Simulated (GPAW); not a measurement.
Runs of GPAW 26.7.0 on Ga. Symmetry: Cmce, No. 64, orthorhombic system. The conventional cell has a = 4.523 Å, b = 7.661 Å, c = 4.524 Å, α = 90.00°, β = 90.00°, γ = 90.00°. Ga (site symmetry m) is surrounded by 7 Ga at 2.48 to 2.79 Å. 

```csv
task,level,potentials or basis,cell,k mesh,optimizer,fmax,max steps,convergence,band path,gap on the mesh (eV),pressure (GPa),relaxed volume (Å³/atom),largest force (eV/Å)
relaxation of cell and atoms,PBEsol+D3(BJ)+ATM,"PAW data sets generated in the run's folder for this functional, pw",relaxed,6 × 6 × 5,BFGS,0.02 eV/Å,60,density=1e-05 forces=0.0001,-,none,0.0,18.66,0.01
relaxation of cell and atoms,PBEsol+D3,"PAW data sets generated in the run's folder for this functional, pw",relaxed,6 × 6 × 5,BFGS,0.02 eV/Å,60,density=1e-05 forces=0.0001,-,none,-0.1,(a),0.02
band structure,LDA,"the program's PAW data sets (release 1.2.1) made for this functional, pw",as given,6 × 6 × 5,-,-,-,-,"GXSRAZGYX1A1TY,ZT",-,-2.8,-,(b)
relaxation of cell and atoms,PBEsol+D3(BJ),"PAW data sets generated in the run's folder for this functional, pw",relaxed,6 × 6 × 5,BFGS,0.02 eV/Å,60,density=1e-05 forces=0.0001,-,none,0.0,18.59,0.01
```

Alike in all rows: no spin polarisation; cutoff (eV) 600; smearing fermi-dirac 0.05 eV.

Q: Fill in the values left out.

A: (a) 19.02; (b) 0.11.

Caveats: the real-space grid changes only in steps as the cell moves (some runs); pairwise dispersion overbinds metals, which lowers pressure and volume (some runs).

A k mesh can miss the band edges, and the runs leave out spin-orbit coupling on Ga.

A gap of «none» marks a metal or a gap under the smearing width.

Not every run made on this cell is shown here.

Time and hardware: 4 timed runs behind this (inputs of 4 atoms) took 39 s to 4 min of wall time each, on one thread of Intel Xeon 6975P-C (Granite Rapids) or Intel Xeon Platinum 8488C (Sapphire Rapids). For example: LDA band structure, 39 s; PBEsol+D3 cell relaxation, 3.4 min; PBEsol+D3(BJ) cell relaxation, 3.9 min. This isn't a like-for-like benchmark. The hosts were shared, so the times are rough.
